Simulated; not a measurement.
# ScCuO2: pressure against volume

ScCuO2, R-3m, a = 3.216 Å, c = 17.030 Å. The structure is a COD entry; whether it is the stable form wasn't checked. The program: r2SCAN, PAW, 500 eV, Γ-centred 12×12×12 mesh on 4 atoms, Gaussian smearing 0.02 eV; no spin polarisation. Shape and atoms are relaxed at each volume; pressure is positive in compression.

```
V (Å³/atom) P (GPa)
     11.185        ?
     11.567    16.16
     11.948     9.97
     12.329     4.62
     12.710     0.01
     13.092    -3.99
     13.473    -7.43
     13.982   -11.29
```

**Question.** Take V0 = 12.710 Å³/atom, count pressures from its P0 = 0.01 GPa, fit the third-order Birch–Murnaghan form to the other rows, and predict the missing pressure.

**Answer.** With the Eulerian strain f = ½[(V0/V)^(2/3) − 1] and y = (P − P0)/[3f(1 + 2f)^(5/2)], the form is the line y = B0 + 1.5 B0 (B0′ − 4) f. Rows (f, y): 0.03242, 141.9; 0.02104, 142.3; 0.01025, 142.5; -0.00977, 143.4; -0.01906, 143.4; -0.03080, 143.4. Means f = 0.0006800, y = 142.82; Σ(Δf)² = 0.003003, ΣΔfΔy = -0.07862; the slope is their ratio. y = 142.8 − 26.18 f GPa, so B0 = 142.8 GPa and B0′ = 4 + 2 × (-26.18)/(3 × 142.8) = 3.88. At V = 11.185, f = 0.04447, y = 141.64 and P = 23.39 GPa. The run gave 23.32 GPa, so the fit is 0.07 GPa too high, a small miss on the scale of the series.

Cost: 8 runs of about 11 core-minutes in all, on Intel Xeon Platinum 8488C (Sapphire Rapids) (shared hosts).